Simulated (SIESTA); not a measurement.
# PtRh: equation of state with PBE

The system is PtRh.

```
Pt Rh
1.0
     1.37026    0.79112    4.47624
    -1.37026    0.79112    4.47624
     0.00000   -1.58224    4.47624
Pt Rh
1 1
Direct
  0.00000 0.00000 0.00000
  0.50000 0.50000 0.50000
```

The cell comes from a database or a generator and needn't be the stable form of this composition.

```yaml
Program: SIESTA 5.4.2
Task: equation of state
Functional: PBE
Potentials_or_basis: PseudoDojo 0.4 standard (PBE files)
Basis: DZP (energy shift 0.003 Ry; two zetas on semicore shells)
Grid_cutoff: 800 Ry
Energy_shift: 0.003 Ry
k_mesh: 11 × 11 × 11
Occupations: fermi-dirac, width 0.05 eV
Spin: no spin polarisation
```

```yaml
Equilibrium_volume: 15.04 Å³/atom
Bulk_modulus_at_fixed_shape_and_positions: 258 GPa
Pressure_derivative_of_the_bulk_modulus: "5.0 (rough: it moves with the points fitted)"
```

Energy against volume, from the lowest point:
```csv
volume (Å³/atom),energy (meV/atom)
13.684,117.67
13.975,69.33
14.266,34.77
14.557,12.51
14.848,1.37
15.140,0.00
15.431,7.22
```

All runs of the series together: 28 min on 1 thread of Arm Neoverse V1, with other jobs on the host.

Caveat: short orbitals over semicore shells can move pressures by several GPa; the cell was scaled at fixed shape and fractional positions, which overstates the stiffness of a crystal with free parameters, most of all of layers and chains; the basis of atomic orbitals isn't converged, which shifts pressures, moduli and gaps. The run has no spin-orbit coupling, so splittings on Pt are missing.
